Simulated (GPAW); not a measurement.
Runs of GPAW 26.7.0 on TiAs. The structure is hexagonal, space group P6_3/mmc (No. 194). The conventional cell has a = 3.680 Å, b = 3.680 Å, c = 6.024 Å, α = 90.00°, β = 90.00°, γ = 120.00°. As (site symmetry -6m2) has 6 Ti at 2.60 Å as nearest neighbours. Around Ti (site symmetry -3m) lie 6 As at 2.60 Å. The cell is a database's computed one.

```tsv
task	level	potentials or basis	k mesh	cutoff (eV)	smearing	maxiter	hybrids on these orbitals	fermi k mesh	convergence	mesh quality	gap on the mesh (eV)	pressure (GPa)
one-shot levels on a semilocal density	LDA	the program's PAW data sets (release 1.2.1) made for this functional, pw	5 × 5 × 3	500	fermi-dirac 0.05 eV	150	["HSE06", "PBE0", "B3LYP"]	-	-	coarse	none	-6.5
single point	PBEsol	PAW data sets generated in the run's folder for this functional, pw	8 × 8 × 5	600	fermi-dirac 0.05 eV	150	-	-	-	not flagged	none	(a)
electron localisation function	r2SCAN	GPAW PAW data sets (gpaw-data 1.2.1), pw	5 × 5 × 3	510	fermi-dirac 0.01 eV	150	-	-	-	coarse	none	0.0
Fermi surface	r2SCAN+D4	GPAW PAW data sets (gpaw-data 1.2.1), pw	5 × 5 × 3	510	fermi-dirac 0.01 eV	150	-	8 × 8 × 6	-	coarse	none	-1.0
single point	LDA	the program's PAW data sets (release 1.2.1) made for this functional, pw	7 × 7 × 4	450	fermi-dirac 0.05 eV	120	-	-	default	not flagged	none	(b)
```

Alike in all rows: no spin polarisation; cell as given.

Problem. Estimate the missing entries.

Solution. (a) -3.4; (b) -6.7.

Caveats: some runs use coarse meshes; the cutoff is short for stress and forces, so pressures can be off by a GPa or more (some runs); the PAW data sets were made with another functional, which shifts forces and pressure a little (some runs); one-shot exact exchange on a metal's smeared states is rough (some runs); pairwise dispersion overbinds metals, which lowers pressure and volume (some runs).

A k mesh can miss the band edges, and the runs leave out spin-orbit coupling on As.

A gap of «none» marks a metal or a gap under the smearing width.

Not every run made on this cell is shown here.

Timing: 5 timed runs behind this took 36 s to 9.7 min of wall time each (median 65 s), on one thread of various AMD EPYC and Intel Xeon processors. Of these: LDA single point, 43 s; PBEsol single point, 65 s. This isn't a like-for-like benchmark. The hosts were shared with other jobs, which can slow a run.
